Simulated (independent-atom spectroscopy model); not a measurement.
## Mg₂H₆Ru: electron backscattering and penetration

Material: Mg₂H₆Ru, density 3.607 g/cm³ (from a DFT-relaxed cell). Simulated by single-scattering Monte Carlo in a thick homogeneous target (6000 tracks per energy, so values carry statistical noise): Dirac partial-wave elastic cross sections of free atoms and continuous slowing down by the Joy-Luo formula, without straggling or secondary electrons. Tracks are followed down to 3 % of the beam energy or 100 eV, whichever is larger.

Beam tilt 70° from the normal.

```
beam (keV)  backscatter coefficient  mean exit energy / beam energy  depth holding 99 % of tracks (nm)  median deposition depth (nm)  radius holding 90 % of exits (nm)
         5                     0.54                            0.77                                210                            47                                140
         7                     0.55                            0.79                                360                            85                                240
        50                     0.57                            0.82                               9700                          2600                               6000
```

Run: 1.1 s of CPU time on 1 thread of Intel(R) Xeon(R) Processor @ 2.60GHz (shared host), peak memory 0.87 GiB.
